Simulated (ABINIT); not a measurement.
# LuN (Fm-3m) in ABINIT: settings compared

Aim: see how the results for LuN move with the level of theory and the settings. Levels: LDA, PBE. Tasks: relaxation of cell and atoms, single point.

All numbers are computed with ABINIT 10.8.3 (patched build); they aren't measurements. Logs are shortened: lines on timing, memory, paths and dates and some standing lists are left out, and cuts for length are marked. The log counts tension as positive stress, the text compression.

### 1 Starting point

The structure is cubic, space group Fm-3m (No. 225). The conventional cell has a = 4.766 Å, b = 4.766 Å, c = 4.766 Å, α = 90.00°, β = 90.00°, γ = 90.00°. Around Lu (site symmetry m-3m) lie 6 N at 2.38 Å. N (site symmetry m-3m) has 6 Lu at 2.38 Å as nearest neighbours.

### 2 Relaxation of cell and atoms, LDA

File run.abi:

```
# Pseudopotentials
pp_dirpath "./"
pseudos "Lu.LDA_PW-JTH.xml, N.LDA_PW-JTH.xml"

# Structure
acell 3*1.0
rprim
     0.0000000000     4.5032173550     4.5032173550
     4.5032173550     0.0000000000     4.5032173550
     4.5032173550     4.5032173550     0.0000000000
ntypat 2
znucl 71 7
natom 2
typat 1 2
chkprim 0
chksymtnons 0
tolsym 1.0e-6
xred
            0.0            0.0            0.0
            1/2            1/2            1/2

# Plane-wave basis
ecut 26.0
pawecutdg 48.0
ecutsm 0.5

# k points
kptopt 1
ngkpt 8 8 8
nshiftk 1
shiftk 0.0 0.0 0.0

# Exchange and correlation
ixc 7

# Bands and occupations
nband 19
occopt 3
tsmear 0.05 eV

# SCF cycle
nstep 80
tolvrs 1.0e-10

# Output
iomode 3
prteig 0
prtebands 0
prtwf 0
prtden 0

# Relaxation
ionmov 2
optcell 2
ntime 50
tolmxf 2.0e-5
dilatmx 1.08
```

Potentials or basis: JTH PAW LDA v2.0.

The run is started by

```
$ abinit run.abi > log 2>&1
```

run.abo:

```text
.Version 10.8.3 of ABINIT
 Symmetries : space group Fm -3 m (#225); Bravais cF (face-center cubic)
================================================================================
 Values of the parameters that define the memory need of the present run
     intxc =       0    ionmov =       2      iscf =      17    lmnmax =      32
     lnmax =       8     mgfft =      32  mpssoang =       4    mqgrid =    3001
     natom =       2  nloc_mem =       2    nspden =       1   nspinor =       1
    nsppol =       1      nsym =      48    n1xccc =       1    ntypat =       2
    occopt =       3   xclevel =       1
       mpw =        1475          nfft =       32768          nkpt =          29
 PAW method is used; the additional fine FFT grid is defined by:
   mgfftf=        45    nfftf =     91125
================================================================================
================================================================================

--------------------------------------------------------------------------------
------------- Echo of variables that govern the present computation ------------
--------------------------------------------------------------------------------
 -outvars: echo values of preprocessed input variables --------
            acell      1.0000000000E+00  1.0000000000E+00  1.0000000000E+00 Bohr
              amu      1.74967000E+02  1.40067400E+01
          chkprim           0
      chksymtnons           0
          dilatmx      1.08000000E+00
             ecut      2.60000000E+01 Hartree
           ecutsm      5.00000000E-01 Hartree
           ionmov           2
              ixc           7
         kptrlatt        8    0    0      0    8    0      0    0    8
          kptrlen      5.09480885E+01
            natom           2
            nband          19
            ngfft          32      32      32
          ngfftdg          45      45      45
             nkpt          29
            nstep          80
             nsym          48
            ntime          50
           ntypat           2
           occopt           3
          optcell           2
        pawecutdg      4.80000000E+01 Hartree
           prtden           0
        prtebands           0
           prteig           0
            prtwf           0
            rprim      0.0000000000E+00  4.5032173550E+00  4.5032173550E+00
                       4.5032173550E+00  0.0000000000E+00  4.5032173550E+00
                       4.5032173550E+00  4.5032173550E+00  0.0000000000E+00
          spgroup         225
           tolmxf      2.00000000E-05
           tolsym      1.00000000E-06
           tolvrs      1.00000000E-10
           tsmear      1.83746611E-03 Hartree
            typat      1  2
           useylm           1
           xangst      0.0000000000E+00  0.0000000000E+00  0.0000000000E+00
[... 563 lines left out ...]
    1       0.000000000000      0.000000000000      0.000000000000
    2       0.000000000000      0.000000000000      0.000000000000

 cartesian coordinates (angstrom) at end:
    1      0.00000000000000     0.00000000000000     0.00000000000000
    2      2.34399682785147     2.34399682785147     2.34399682785147

 cartesian forces (hartree/bohr) at end:
    1     -0.00000000000000    -0.00000000000000    -0.00000000000000
    2     -0.00000000000000    -0.00000000000000    -0.00000000000000
 frms,max,avg= 0.0000000E+00 0.0000000E+00   0.000E+00  0.000E+00  0.000E+00 h/b

 cartesian forces (eV/Angstrom) at end:
    1     -0.00000000000000    -0.00000000000000    -0.00000000000000
    2     -0.00000000000000    -0.00000000000000    -0.00000000000000
 frms,max,avg= 0.0000000E+00 0.0000000E+00   0.000E+00  0.000E+00  0.000E+00 e/A
 length scales=  6.264276008219  6.264276008219  6.264276008219 bohr
              =  3.314912104107  3.314912104107  3.314912104107 angstroms
 Fermi (or HOMO) energy (hartree) =   0.30253   Average Vxc (hartree)=  -0.45064
 Eigenvalues (hartree) for nkpt=  29  k points:
 kpt#   1, nband= 19, wtk=  0.00195, kpt=  0.0000  0.0000  0.0000 (reduced coord)
  -1.69653   -0.60961   -0.60961   -0.60961   -0.21337    0.17510    0.17510    0.17510
   0.18315    0.19036    0.19036    0.19036    0.31429    0.31429    0.31429    0.41763
   0.41763    0.41763    0.44254
      occupation numbers for kpt#   1
   2.00000    2.00000    2.00000    2.00000    2.00000    2.00000    2.00000    2.00000
   2.00000    2.00000    2.00000    2.00000    0.00333    0.00333    0.00333    0.00000
   0.00000    0.00000    0.00000
 prteigrs : prtvol=0 or 1, do not print more k-points.

--- !EnergyTerms
iteration_state     : {dtset: 1, itime: 4, icycle: 1, }
comment             : Components of total free energy in Hartree
kinetic             :  2.02169775234837E+01
hartree             :  5.77053547745889E+01
xc                  : -8.28933561419645E+00
Ewald energy        : -1.83575162264470E+02
psp_core            :  1.32896017276976E+01
local_psp           : -1.44631833369905E+02
PAW spherical_terms : -4.30207977618057E+01
internal            : -2.88305194984607E+02
'-kT*entropy'       : -3.85873820682339E-05
total_energy        : -2.88305233571989E+02
total_energy_eV     : -7.84518506746516E+03
...

--- !EnergyTermsDC
iteration_state     : {dtset: 1, itime: 4, icycle: 1, }
comment             : '"Double-counting" decomposition of free energy'
band_energy         : -3.58091350714205E+00
Ewald energy        : -1.83575162264470E+02
psp_core            :  1.32896017276976E+01
xc_dc               : -5.54719427672922E+01
PAW spherical_terms : -5.89667795906598E+01
internal            : -2.88305196401866E+02
'-kT*entropy'       : -3.85873820682339E-05
total_energy_dc     : -2.88305234989248E+02
total_energy_dc_eV  : -7.84518510603076E+03
...

--- !EnergyTermsWithPAWCore
iteration_state     : {dtset: 1, itime: 4, icycle: 1, }
comment             : 'Components of total free energy, including PAW core contributions'
Total energy        : -1.46092437804003E+04
Total energy DC     : -1.46092437818175E+04
Total energy (eV)   : -3.97537775270167E+05
Total energy DC (eV): -3.97537775308733E+05
...

 Cartesian components of stress tensor (hartree/bohr^3)
  sigma(1 1)=  1.29807956E-07  sigma(3 2)=  0.00000000E+00
  sigma(2 2)=  1.29807956E-07  sigma(3 1)=  0.00000000E+00
  sigma(3 3)=  1.29807956E-07  sigma(2 1)=  0.00000000E+00

-Cartesian components of stress tensor (GPa)         [Pressure= -3.8191E-03 GPa]
- sigma(1 1)=  3.81908193E-03  sigma(3 2)=  0.00000000E+00
- sigma(2 2)=  3.81908192E-03  sigma(3 1)=  0.00000000E+00
- sigma(3 3)=  3.81908192E-03  sigma(2 1)=  0.00000000E+00

== END DATASET(S) ==============================================================
================================================================================

 -outvars: echo values of variables after computation  --------
            acell      6.2642760082E+00  6.2642760082E+00  6.2642760082E+00 Bohr
           etotal     -2.8830523499E+02
            fcart     -0.0000000000E+00 -0.0000000000E+00 -0.0000000000E+00
                      -0.0000000000E+00 -0.0000000000E+00 -0.0000000000E+00
            rprim      0.0000000000E+00  7.0710678119E-01  7.0710678119E-01
                       7.0710678119E-01  0.0000000000E+00  7.0710678119E-01
                       7.0710678119E-01  7.0710678119E-01  0.0000000000E+00
           strten      1.2980795625E-07  1.2980795608E-07  1.2980795616E-07
                       0.0000000000E+00  0.0000000000E+00  0.0000000000E+00
           xangst      0.0000000000E+00  0.0000000000E+00  0.0000000000E+00
                       2.3439968279E+00  2.3439968279E+00  2.3439968279E+00
             xred      0.0000000000E+00  0.0000000000E+00  0.0000000000E+00
                       5.0000000000E-01  5.0000000000E-01  5.0000000000E-01
 Calculation completed.
```

It took 6.9 min on 1 thread of Arm Neoverse V1, shared host; peak memory 0.19 GiB.

What came out:

```yaml
Free_energy: -7845.1851 eV
Relaxed_volume: 12.88 Å³/atom
Relaxed_cell: a = 3.315 Å, b = 3.315 Å, c = 3.315 Å, α = 60.00°, β = 60.00°, γ = 60.00°
Space_group_after_relaxing_to_0.05_Å: Fm-3m (No. 225)
Energy_gained_by_relaxing: 19.1 meV/atom
Ionic_steps: 4
Pressure_after_relaxing: 0.0 GPa
Band_gap_on_the_k_mesh: none (metal or under the smearing width)
```

Step by step:
| step | energy change (eV) | largest force (eV/Å) | pressure (GPa) | volume (Å³) |
| --- | --- | --- | --- | --- |
| 1 | 0.0000 | 0.0000 | -8.98 | 27.06 |
| 2 | -0.0306 | 0.0000 | -4.22 | 26.33 |
| 3 | -0.0382 | 0.0000 | 0.30 | 25.72 |
| 4 | -0.0383 | 0.0000 | 0.00 | 25.76 |

Final structure:
```
Lu N
1.0
     0.00000    2.34400    2.34400
     2.34400    0.00000    2.34400
     2.34400    2.34400    0.00000
Lu N
1 1
Direct
  0.00000 0.00000 0.00000
  0.50000 0.50000 0.50000
```

Spin-orbit coupling is left out, which matters for the levels of Lu. Zero-point motion and thermal expansion aren't in these numbers.

### 3 Single point, LDA (cell relaxed)

File run.abi:

```
pp_dirpath "./"
pseudos "Lu.LDA_PW-JTH.xml, N.LDA_PW-JTH.xml"

acell 3.3149121071 3.3149121071 3.3149121071 Angstrom
rprim
     0.0000000000     0.7071067812     0.7071067812
     0.7071067812     0.0000000000     0.7071067812
     0.7071067812     0.7071067812     0.0000000000
ntypat 2
znucl 71 7
natom 2
typat 1 2
xred
     0.0000000000     0.0000000000     0.0000000000
     0.5000000000     0.5000000000     0.5000000000
chkprim 0
chksymtnons 0
tolsym 1.0e-6

ecut 707.496042 eV
pawecutdg 48.0

kptopt 1
ngkpt 8 8 8
nshiftk 1
shiftk 0.0 0.0 0.0

ixc 7

nband 19
occopt 3
tsmear 0.00183747

nstep 100
tolvrs 1.0e-9

iomode 3
prtwf 0
prteig 0
prtebands 0
enunit 2
prtden 1
prtvha 1
prtvclmb 1
prtpot 1
```

Potentials or basis: JTH PAW LDA v2.0.

The run is started by

```
$ abinit run.abi > log 2>&1
```

run.abo:

```text
.Version 10.8.3 of ABINIT
 Symmetries : space group Fm -3 m (#225); Bravais cF (face-center cubic)
================================================================================
 Values of the parameters that define the memory need of the present run
     intxc =       0    ionmov =       0      iscf =      17    lmnmax =      32
     lnmax =       8     mgfft =      30  mpssoang =       4    mqgrid =    3001
     natom =       2  nloc_mem =       2    nspden =       1   nspinor =       1
    nsppol =       1      nsym =      48    n1xccc =       1    ntypat =       2
    occopt =       3   xclevel =       1
       mpw =        1124          nfft =       27000          nkpt =          29
 PAW method is used; the additional fine FFT grid is defined by:
   mgfftf=        40    nfftf =     64000
================================================================================
================================================================================

--------------------------------------------------------------------------------
------------- Echo of variables that govern the present computation ------------
--------------------------------------------------------------------------------
 -outvars: echo values of preprocessed input variables --------
            acell      6.2642760139E+00  6.2642760139E+00  6.2642760139E+00 Bohr
              amu      1.74967000E+02  1.40067400E+01
          chkprim           0
      chksymtnons           0
             ecut      2.60000000E+01 Hartree
           enunit           2
              ixc           7
[... 233 lines left out ...]
PAW spherical_terms : -5.89667787554610E+01
internal            : -2.88305221963071E+02
'-kT*entropy'       : -3.85732033656730E-05
total_energy_dc     : -2.88305260536274E+02
total_energy_dc_eV  : -7.84518580120075E+03
...

--- !EnergyTermsWithPAWCore
iteration_state     : {dtset: 1, }
comment             : 'Components of total free energy, including PAW core contributions'
Total energy        : -1.46092438006778E+04
Total energy DC     : -1.46092438073645E+04
Total energy (eV)   : -3.97537775821947E+05
Total energy DC (eV): -3.97537776003902E+05
...

 Cartesian components of stress tensor (hartree/bohr^3)
  sigma(1 1)=  1.08912888E-05  sigma(3 2)=  0.00000000E+00
  sigma(2 2)=  1.08912888E-05  sigma(3 1)=  0.00000000E+00
  sigma(3 3)=  1.08912888E-05  sigma(2 1)=  0.00000000E+00

-Cartesian components of stress tensor (GPa)         [Pressure= -3.2043E-01 GPa]
- sigma(1 1)=  3.20432779E-01  sigma(3 2)=  0.00000000E+00
- sigma(2 2)=  3.20432779E-01  sigma(3 1)=  0.00000000E+00
- sigma(3 3)=  3.20432779E-01  sigma(2 1)=  0.00000000E+00

== END DATASET(S) ==============================================================
================================================================================

 -outvars: echo values of variables after computation  --------
            acell      6.2642760139E+00  6.2642760139E+00  6.2642760139E+00 Bohr
           etotal     -2.8830526054E+02
            fcart     -0.0000000000E+00 -0.0000000000E+00 -0.0000000000E+00
                      -0.0000000000E+00 -0.0000000000E+00 -0.0000000000E+00
            rprim      0.0000000000E+00  7.0710678120E-01  7.0710678120E-01
                       7.0710678120E-01  0.0000000000E+00  7.0710678120E-01
                       7.0710678120E-01  7.0710678120E-01  0.0000000000E+00
           strten      1.0891288787E-05  1.0891288787E-05  1.0891288787E-05
                       0.0000000000E+00  0.0000000000E+00  0.0000000000E+00
           xangst      0.0000000000E+00  0.0000000000E+00  0.0000000000E+00
                       2.3439968300E+00  2.3439968300E+00  2.3439968300E+00
             xred      0.0000000000E+00  0.0000000000E+00  0.0000000000E+00
                       5.0000000000E-01  5.0000000000E-01  5.0000000000E-01
 Calculation completed.
```

It took 1.9 min on 1 thread of Arm Neoverse V1, shared host; peak memory 0.14 GiB.

What came out:

- Free energy: -7845.1858 eV
- Pressure: -0.3 GPa
- Band gap on the k mesh: none (metal or under the smearing width)
- Valence electrons inside the program's atomic spheres: Lu 22.96; N 2.55

Levels at points of the mesh, in eV from the Fermi level:
```
           k point  band 12  band 13  band 14  band 15  band 16  band 17  band 18  band 19
(0.00, 0.00, 0.00)    -3.05     0.32     0.32     0.32     3.13     3.13     3.13     3.81
(0.50, 0.00, 0.00)    -3.05    -3.05    -2.94    -2.94     6.10     7.06     7.06     7.16
(0.50, 0.50, 0.00)    -3.10    -2.49    -0.47    -0.47    -0.29     7.67     8.04     9.04
```

Spin-orbit coupling is left out, which matters for the levels of Lu.

### 4 Single point, PBE

File run.abi:

```
# Pseudopotentials
pp_dirpath "./"
pseudos "Lu.GGA_PBE-JTH.xml, N.GGA_PBE-JTH.xml"

# Structure
acell 3.3700709191 3.3700709191 3.3700709191 Angstrom
rprim
     0.0000000000     0.7071067812     0.7071067812
     0.7071067812     0.0000000000     0.7071067812
     0.7071067812     0.7071067812     0.0000000000
ntypat 2
znucl 71 7
natom 2
typat 1 2
xred
     0.0000000000     0.0000000000     0.0000000000
     0.5000000000     0.5000000000     0.5000000000

# Plane-wave basis
ecut 22.0
pawecutdg 44.0
pawxcdev 0

# k points
kptopt 1
ngkpt 8 8 8
nshiftk 1
shiftk 0.0 0.0 0.0

# Exchange and correlation
ixc 11

# Bands and occupations
nband 19
occopt 3
tsmear 0.00183747

# SCF cycle
nstep 100
tolvrs 1.0e-9

# Output
iomode 3
prtwf 0
prtden 0
prteig 0
prtebands 0
enunit 2
```

Potentials or basis: JTH PAW PBE v2.0.

The run is started by

```
$ abinit run.abi > log 2>&1
```

run.abo:

```text
.Version 10.8.3 of ABINIT
 Symmetries : space group Fm -3 m (#225); Bravais cF (face-center cubic)
================================================================================
 Values of the parameters that define the memory need of the present run
     intxc =       0    ionmov =       0      iscf =      17    lmnmax =      32
     lnmax =       8     mgfft =      30  mpssoang =       4    mqgrid =    3001
     natom =       2  nloc_mem =       2    nspden =       1   nspinor =       1
    nsppol =       1      nsym =      48    n1xccc =       1    ntypat =       2
    occopt =       3   xclevel =       2
       mpw =         915          nfft =       27000          nkpt =          29
 PAW method is used; the additional fine FFT grid is defined by:
   mgfftf=        40    nfftf =     64000
================================================================================
================================================================================

--------------------------------------------------------------------------------
[... 284 lines left out ...]
- sigma(1 1)= -5.81789671E-01  sigma(3 2)=  0.00000000E+00
- sigma(2 2)= -5.81789671E-01  sigma(3 1)=  0.00000000E+00
- sigma(3 3)= -5.81789671E-01  sigma(2 1)=  0.00000000E+00

== END DATASET(S) ==============================================================
================================================================================

 -outvars: echo values of variables after computation  --------
            acell      6.3685110620E+00  6.3685110620E+00  6.3685110620E+00 Bohr
           etotal     -2.8777634775E+02
            fcart     -0.0000000000E+00 -0.0000000000E+00 -0.0000000000E+00
                      -0.0000000000E+00 -0.0000000000E+00 -0.0000000000E+00
            rprim      0.0000000000E+00  7.0710678120E-01  7.0710678120E-01
                       7.0710678120E-01  0.0000000000E+00  7.0710678120E-01
                       7.0710678120E-01  7.0710678120E-01  0.0000000000E+00
           strten     -1.9774628992E-05 -1.9774628992E-05 -1.9774628992E-05
                       0.0000000000E+00  0.0000000000E+00  0.0000000000E+00
           xangst      0.0000000000E+00  0.0000000000E+00  0.0000000000E+00
                       2.3830000000E+00  2.3830000000E+00  2.3830000000E+00
             xred      0.0000000000E+00  0.0000000000E+00  0.0000000000E+00
                       5.0000000000E-01  5.0000000000E-01  5.0000000000E-01
 Calculation completed.
```

It took 67 s on 1 thread of Arm Neoverse V1, shared host; peak memory 0.14 GiB.

Results:

| Quantity | Value |
| --- | --- |
| Free energy | -7830.7934 eV |
| Band gap on the k mesh | none (metal or under the smearing width) |
| Valence electrons inside the program's atomic spheres | Lu 22.85; N 2.54 |

Caveat: the cutoff is too short for stress, so the log's stress isn't used.

### 5 The runs side by side

```csv
task,level,potentials or basis,cell,cutoff (eV),cell freedom (optcell),optimiser (ionmov),cutoff smearing ecutsm (Ha),force stop (Ha/bohr),fine-grid cutoff,gap on the mesh (eV),pressure (GPa)
relaxation of cell and atoms,LDA,JTH PAW LDA v2.0,relaxed,707,2,2,0.5,2e-05,1306.15 eV,none,0.0
single point,LDA,JTH PAW LDA v2.0,cell relaxed,707,-,-,-,-,1306.15 eV,none,-0.3
single point,PBE,JTH PAW PBE v2.0,as given,599,-,-,-,-,1197.3 eV,none,-
```

Alike in all rows: no spin polarisation; k mesh 8 × 8 × 8; smearing fermi-dirac 0.05 eV.

Total energies depend on the potentials used, so only differences within one code and one set of settings carry meaning.
